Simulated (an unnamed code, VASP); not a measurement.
# CaF2: VASP beside the unnamed code

INCAR

```
SYSTEM = CaF2
ALGO = Fast
EDIFF = 1E-6
ENCUT = 520
GGA = PE
ISIF = 2
ISMEAR = -1
LASPH = .TRUE.
LCHARG = .TRUE.
LELF = .TRUE.
LREAL = .FALSE.
LVHAR = .TRUE.
LWAVE = .FALSE.
NELM = 60
PREC = Accurate
SIGMA = 0.05
```

Contents of KPOINTS:

```
k-points
0
G
  7 7 9
  0 0 0
```

File POSCAR:

```
CaF2
1.0
    3.8245644600      0.0000000000      0.0000000000
    0.0000000000      3.7495730000      0.0000000000
    0.0000000000      0.0000000000      3.0228940000
Ca F
1 2
Direct
    0.0000000000      0.0000000000      0.5000000000
    0.5000000000      0.0000000000      0.0000000000
    0.0000000000      0.5000000000      0.0000000000
```

Contents of input.yaml:

```yaml
crystal:
  lattice:
    - [3.82456446, 0.0, 0.0]
    - [0.0, 3.749573, 0.0]
    - [0.0, 0.0, 3.022894]
  atoms:
    - { symbol: Ca, position: [0.0, 0.0, 0.5] }
    - { symbol: F, position: [0.5, 0.0, 0.0] }
    - { symbol: F, position: [0.0, 0.5, 0.0] }
hamiltonian:
  xc: pbe
  pseudopotentials: { kind: paw }
kpoints:
  mp_grid: { grid: [7, 7, 9] }
scf:
  occupations: { method: fermi_dirac, width: 0.05 }
output:
  forces: true
  stress: true
  eigenvalues: true
```

Change from the starting cell: strain = 0.02.

Alike in both runs: task single point; functional PBE; k mesh 7 × 7 × 9; occupations fermi-dirac, width 0.05 eV; no spin polarisation.

|  | VASP | unnamed code |
| --- | --- | --- |
| version | VASP 6.6.1 | unnamed code |
| potentials or method | VASP PAW PBE potentials, release 64 (Ca_sv, F) | unnamed-code PAW |
| plane-wave cutoff (eV) | 520 | 420 |
| valence electrons in the cell | 24 | 24 |

VASP gave:

```
gap on the k mesh at the Fermi level (eV)       : 5.21
least direct gap on the mesh (eV)               : 5.71
pressure (GPa)                                  : -1.4
largest component of the traceless stress (GPa) : 1.65
```

Estimate the unnamed code's values.

gap on the k mesh at the Fermi level (eV): 5.22; least direct gap on the mesh (eV): 5.72; pressure (GPa): -1.5; largest component of the traceless stress (GPa): 1.57.

Caveats: an odd mesh through Γ misses points on the zone boundary, where band edges often lie (VASP); odd divisions of the mesh miss points on the zone boundary, where band edges often lie, so the gap on the mesh can be too wide (unnamed code); the pressure holds a Pulay correction of +0.5 GPa for the finite cutoff (unnamed code).

Time and hardware:

|  | VASP | unnamed code |
| --- | --- | --- |
| wall time | not given | 1.8 s |
| run on | 1 core | 2 threads |
| processor | AMD EPYC 7R43 (Zen 3) | Arm Neoverse V2 |
| launch command | `mpirun -np 1 vasp_std > vasp.out` | `dft run input.yaml --threads 2 --pin off --max-ram 5632MiB --backend cpu --events-out ev --progress --plain --runs-dir out` |

Each run was timed once on a host shared with other jobs, which can slow it. A run may also have computed things that aren't shown. The unnamed code was a development build. These times show the scale of the cost.
